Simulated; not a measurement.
Here is a calculation.

Contents of input.yaml:

```yaml
crystal:
  lattice:
    - [2.0360825463, 1.1755328062, 12.0049082522]
    - [-2.0360825463, 1.1755328062, 12.0049082522]
    - [0.0, -2.3510656124, 12.0049082522]
  atoms:
    - { symbol: Te, position: [0.88636525, 0.88636525, 0.88636525] }
    - { symbol: Te, position: [0.11363475, 0.11363475, 0.11363475] }
    - { symbol: Ge, position: [0.67776313, 0.67776313, 0.67776313] }
    - { symbol: Ge, position: [0.32223687, 0.32223687, 0.32223687] }
    - { symbol: Ga, position: [0.74540703, 0.74540703, 0.74540703] }
    - { symbol: Ga, position: [0.25459297, 0.25459297, 0.25459297] }
hamiltonian:
  xc: r2scan
  pseudopotentials: { kind: paw }
kpoints:
  mp_grid: { grid: [8, 8, 8] }
  band_path:
    path:
      - [[0.0, 0.0, 0.0], [0.5, 0.0, 0.0], [0.5, 0.1730590168, -0.1730590168]]
      - [[0.8269409832, 0.5, 0.1730590168], [0.5, 0.5, 0.5], [0.0, 0.0, 0.0], [0.3365295084, 0.0, -0.3365295084]]
      - [[0.6634704916, 0.3365295084, 0.0], [0.5, 0.5, 0.0], [0.6634704916, 0.6634704916, 0.1730590168], [0.5, 0.5, 0.5]]
      - [[0.5, 0.0, 0.0], [0.8269409832, 0.3365295084, 0.3365295084]]
    npoints: 14
scf:
  occupations: { method: fermi_dirac, width: 0.05 }
  n_extra_bands: 15
output:
  forces: true
  stress: true
  eigenvalues: true
  fatbands: false
```

Potentials or basis: built-in PAW.

The run is started by

```sh
$ dft run input.yaml --threads 2 --pin off --max-ram 5632MiB --backend cpu --events-out ev --progress --plain --runs-dir out
```

Problem. Predict the band gap on the k mesh.

Solution. 0.60 eV, direct.

Problem. What does it give for the band gap along the path?

Solution. 0.60 eV, direct.

Forces in eV/Å, atoms in the order of the input:
```
Te   0.000  0.000  0.011
Te   0.000  0.000 -0.011
Ge   0.000  0.000 -0.003
Ge   0.000  0.000  0.003
Ga   0.000  0.000 -0.004
Ga   0.000  0.000  0.004
```

Caveat: spin-orbit coupling is left out, which moves the levels of the heavy elements; the PAW data sets come from PBE, with cores solved anew for the run's functional, which leaves a small shift of forces and pressure.

Run time: the r2SCAN band structure behind this (6 atoms in its input) needed 28 s on 2 threads of Intel Xeon 6975P-C (Granite Rapids), with a peak memory of 1.3 GiB. The host was shared, so the time is rough. The program was a development build.
